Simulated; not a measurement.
TaSe2:

```
Ta Se
1.0
     3.50985    0.00000    0.00000
    -1.75492    3.03962    0.00000
     0.00000    0.00000    6.59960
Ta Se
1 2
Direct
  0.00000 0.00000 0.00000
  0.33333 0.66667 0.24661
  0.66667 0.33333 0.75339
```

The cell is a database's computed one.

| Property | Result |
| --- | --- |
| Program | unnamed code |
| Task | relaxation of cell and atoms |
| Functional | revPBE |
| Dispersion | D3(BJ) |
| Potentials or basis | built-in PAW |
| Cutoff | 420 eV (not typed: the program's choice for these potentials) |
| k mesh | 9 × 9 × 4 |
| Occupations | fermi-dirac, width 0.05 eV |
| Spin | no spin polarisation |

At the start: volume 23.47 Å³/atom.

Question: Where does the relaxation end?

Answer: It ends after 6 steps and the volume is 20.20 Å³/atom (-13.9 %); space group P-3m1 (No. 164, to 0.05 Å).

Step by step:
```
step  energy change (eV)  largest force (eV/Å)  volume (Å³)
   1              0.0000                0.3826        70.41
   2             -0.1280                0.5115        61.44
   3             -0.1876                0.1572        60.75
   4             -0.1893                0.0723        60.34
   5             -0.1899                0.0014        60.61
   6             -0.1889                0.0016        60.61
```

Final structure:
```
CELL_PARAMETERS angstrom
3.41054 0.00000 0.00000
-1.70527 2.95361 0.00000
0.00000 0.00000 6.01729
ATOMIC_POSITIONS crystal
Ta 0.00000 0.00000 0.00000
Se 0.33333 0.66667 0.27876
Se 0.66667 0.33333 0.72124
```

Caveat: the plane-wave basis is chosen anew once the cell has moved, so the energies of steps on either side of that aren't comparable; the PAW data sets come from PBE, with cores solved anew for the run's functional, which leaves a small shift of forces and pressure.

Cost: the revPBE+D3(BJ) cell relaxation behind this (3 atoms in its input) needed 16 s on 2 threads of Arm Neoverse V1, with a peak memory of 0.4 GiB. Command: `dft run input.yaml --threads 2 --pin off --max-ram 5632MiB --backend cpu --events-out ev --progress --plain --runs-dir out`. The host was shared, so the time is rough. The program was a development build.
